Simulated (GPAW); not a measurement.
Wanted: an ASE script for a GPAW 26.7.0 run.

```yaml
Task: single point
Functional: PBE
Potentials_or_basis: GPAW PAW data sets (gpaw-data 1.2.1)
Cutoff: 800 eV
Basis: pw
k_mesh: 8 × 8 × 8
Occupations: fermi-dirac, width 0.05 eV
Spin: collinear spin, ferromagnetic start
Starting_moments: "[4.0, 0.0] μB"
Maxiter: 150
```

Crystal: HoSb.

```
CELL_PARAMETERS angstrom
0.00000 3.06500 3.06500
3.06500 0.00000 3.06500
3.06500 3.06500 0.00000
ATOMIC_POSITIONS crystal
Ho 0.00000 0.00000 0.00000
Sb 0.50000 0.50000 0.50000
```

The input as run:

run.py

```python
from ase import Atoms
from ase.dft.bandgap import bandgap
from ase.io import write
from ase.units import Bohr, GPa
from gpaw import GPAW, PW
from gpaw.elf import elf_from_dft_calculation

atoms = Atoms(['Ho', 'Sb'],
              cell=[[0.0, 3.065, 3.065],
                    [3.065, 0.0, 3.065],
                    [3.065, 3.065, 0.0]],
              scaled_positions=[[0.0, 0.0, 0.0],
                                [0.5, 0.5, 0.5]],
              pbc=True)
atoms.set_initial_magnetic_moments([4.0, 0.0])

calc = GPAW(mode=PW(800),
            xc='PBE',
            kpts={'size': (8, 8, 8), 'gamma': True},
            occupations={'name': 'fermi-dirac', 'width': 0.05},
            nbands=33,
            convergence={'density': 1e-05, 'energy': 1e-05},
            maxiter=150,
            txt='gpaw.txt')
atoms.calc = calc
energy = atoms.get_potential_energy()
forces = atoms.get_forces()
stress = atoms.get_stress()
calc.write('gs.gpw')
write('result.traj', atoms)
print(f'Energy: {energy:.6f} eV')
print('Forces (eV/A):')
print(forces.round(4))
print('Stress (GPa):', (stress / GPa).round(3))
print('Moments:', calc.get_magnetic_moments().round(3))
print('Fermi level:', round(calc.get_fermi_level(), 4), 'eV')
print(f'Gap: {bandgap(calc)[0]:.4f} eV, direct: {bandgap(calc, direct=True)[0]:.4f} eV')

# fields on the real-space grid
write('density.cube', atoms, data=calc.get_pseudo_density() * Bohr**3)
write('potential.cube', atoms, data=calc.get_electrostatic_potential())
write('spin.cube', atoms, data=(calc.get_pseudo_density(spin=0) - calc.get_pseudo_density(spin=1)) * Bohr**3)
write('elf.cube', atoms, data=elf_from_dft_calculation(calc).data)
```

Potentials or basis: GPAW PAW data sets (gpaw-data 1.2.1), pw.

Launch:

```console
$ OMP_NUM_THREADS=1 python run.py
```

It gave:

```yaml
Pressure: 3.3 GPa
Band_gap_on_the_k_mesh: none (metal or under the smearing width)
Net_moment: 3.76 μB per cell
Site_moments: Ho +3.61; Sb +0.03 μB
```

Caveat: one-centre terms of the f shell are cut off; the magnetic or orbital state may not be the lowest; spin-orbit coupling is left out, which moves the levels of the heavy elements; without U or exact exchange the f levels are misplaced, which can close gaps and shift moments and volumes.

Wall time 3.7 min on 1 thread of Arm Neoverse V1, on a shared host, peak memory 0.32 GiB.
